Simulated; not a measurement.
## SiO₂ under strain: Quadrupolar parameters

The cell is a COD entry, relaxed with PBE at fixed cell and then changed (z compressed by 2 %, ions relaxed).

```cif
data_structure
_symmetry_space_group_name_H-M 'P 1'
_symmetry_Int_Tables_number 1
_cell_length_a 7.1600
_cell_length_b 7.1600
_cell_length_c 7.0168
_cell_angle_alpha 90.000
_cell_angle_beta 90.000
_cell_angle_gamma 90.000
_cell_volume 359.72
loop_
_atom_site_label
_atom_site_type_symbol
_atom_site_fract_x
_atom_site_fract_y
_atom_site_fract_z
_atom_site_occupancy
Si1 Si 0.25034 0.29730 0.25007 1
Si2 Si 0.24966 0.70270 0.75007 1
Si3 Si 0.75034 0.20270 0.74993 1
Si4 Si 0.74966 0.79730 0.24993 1
Si5 Si 0.04731 0.99983 0.00037 1
Si6 Si 0.45269 0.00017 0.50037 1
Si7 Si 0.54731 0.50017 0.99963 1
Si8 Si 0.95269 0.49983 0.49963 1
O9 O 0.18057 0.16945 0.07247 1
O10 O 0.31943 0.83055 0.57247 1
O11 O 0.68057 0.33055 0.92753 1
O12 O 0.81943 0.66945 0.42753 1
O13 O 0.67974 0.67052 0.07157 1
O14 O 0.82026 0.32948 0.57157 1
O15 O 0.17974 0.82948 0.92843 1
O16 O 0.32026 0.17052 0.42843 1
O17 O 0.07971 0.57001 0.67769 1
O18 O 0.57971 0.92999 0.32231 1
O19 O 0.92029 0.07001 0.82231 1
O20 O 0.42029 0.42999 0.17769 1
O21 O 0.58030 0.06970 0.67828 1
O22 O 0.41970 0.56970 0.82172 1
O23 O 0.91970 0.93030 0.17828 1
O24 O 0.08030 0.43030 0.32172 1
```

Sites (sets of like atoms) are named by element and the number of their first atom in this list.

Level of theory: DFT, PBE, plane waves and PAW, scalar-relativistic, 420 eV cutoff, Γ-centred 4×4×4 k-points, Fermi–Dirac smearing 0.02 eV.

C_Q = eQV_zz/h, which is 24.18 MHz for Q = 1 b and V_zz = 10²¹ V/m²; η = (V_xx − V_yy)/V_zz.

O-17: I = 5/2, Q = -25.58 mb. Q values from Pyykkö, Mol. Phys. 116, 1328 (2018).

```json
{"site": "Si", "atoms (order as listed)": "1, 2, 3, 4, 5, 6, …", "first shell": "4 O at 1.62–1.63 Å", "V_zz (10²¹ V/m²)": "0.26", "η": "0.58", "C_Q (MHz)": "–"}
{"site": "O9", "atoms (order as listed)": "9, 10, 11, 12, 17, 18, …", "first shell": "2 Si at 1.62–1.63 Å, angle 147°", "V_zz (10²¹ V/m²)": "9.79", "η": "0.16", "C_Q (MHz)": "-6.06"}
{"site": "O13", "atoms (order as listed)": "13, 14, 15, 16, 21, 22, …", "first shell": "2 Si at 1.63 Å, angle 147°", "V_zz (10²¹ V/m²)": "9.78", "η": "0.16", "C_Q (MHz)": "-6.05"}
```

At O9 and O13 V_zz runs parallel to the line that joins its two neighbours (within 1°) in each case.

Si has no stable isotope with a ground-state quadrupole moment in the table, so no C_Q is given.

The database positions were far from equilibrium, so the relaxed structure may not be the compound's real one.

The relaxation (13 steps) took 2 min of wall time (7.1 min of CPU time) and 1.4 GiB at its peak, on 4 threads of Intel Xeon 6975P-C (Granite Rapids) (x86_64; 16 cores open to the job, memory cap 8.0 GiB, no GPU), a shared host with a load of 0.5 a core.
